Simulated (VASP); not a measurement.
The system is SiO2 (Quartz).

```xyz
9
Lattice="4.9161 0.0000 0.0000 -2.4580 4.2574 0.0000 0.0000 0.0000 5.4078" Properties=species:S:1:pos:R:3 pbc="T T T"
Si    0.1484    4.2574    1.8026
Si   -1.3032    2.2572    3.6052
Si    1.1548    2.0002    0.0000
O    -0.3016    1.7574    4.7670
O     1.0868    3.1175    1.1618
O    -0.7853    3.6399    2.9644
O     1.6728    0.6175    0.6408
O     2.1565    2.5000    4.2461
O     3.5449    1.1399    2.4435
```

The cell isn't the ideal one: a relaxed cell with its volume scaled by 0.98.

```yaml
Program: VASP 6.6.1
Task: relaxation of shape and atoms at fixed volume
Functional: PBEsol
Potentials_or_basis: VASP PAW PBE potentials, release 64 (Si, O)
Cutoff: 600 eV
k_mesh: 6 × 6 × 5
Occupations: gaussian, width 0.03 eV
Spin: no spin polarisation
```

At the start: pressure 4.0 GPa; volume 12.58 Å³/atom.

Problem. Where does the relaxation end?

Solution. Over 8 steps the energy falls by 2.6 meV/atom; space group P3_121 (No. 152, to 0.05 Å).

The path:
| step | energy change (eV) | largest force (eV/Å) | pressure (GPa) |
| --- | --- | --- | --- |
| 1 | 0.0000 | 0.2289 | 3.97 |
| 2 | -0.0116 | 0.1265 | 2.90 |
| 3 | -0.0161 | 0.0818 | 1.70 |
| 4 | -0.0189 | 0.0631 | 1.46 |
| 5 | -0.0227 | 0.0651 | 0.74 |
| 6 | -0.0184 | 0.3278 | 0.63 |
| 7 | -0.0230 | 0.0480 | 0.71 |
| 8 | -0.0235 | 0.0075 | 0.69 |

Final structure:
```
Si O
1.0
     4.91033    0.00000    0.00000
    -2.45516    4.25247    0.00000
     0.00000    0.00000    5.42052
Si O
3 6
Direct
  0.53356 0.00000 0.33333
  0.00000 0.53356 0.66667
  0.46644 0.46644 0.00000
  0.13771 0.41100 0.88588
  0.58900 0.72671 0.21921
  0.27329 0.86229 0.55255
  0.41100 0.13771 0.11412
  0.72671 0.58900 0.78078
  0.86229 0.27329 0.44745
```

Caveat: the PAW data sets were made with another functional, which shifts forces and pressure a little.

The PBEsol relaxation behind this (9 atoms in its input) took 90 s of wall time on 4 MPI ranks of Intel Xeon 6975P-C (Granite Rapids). Command: `mpirun -np 4 vasp_std > vasp.out`. The host was shared, so the time is rough.
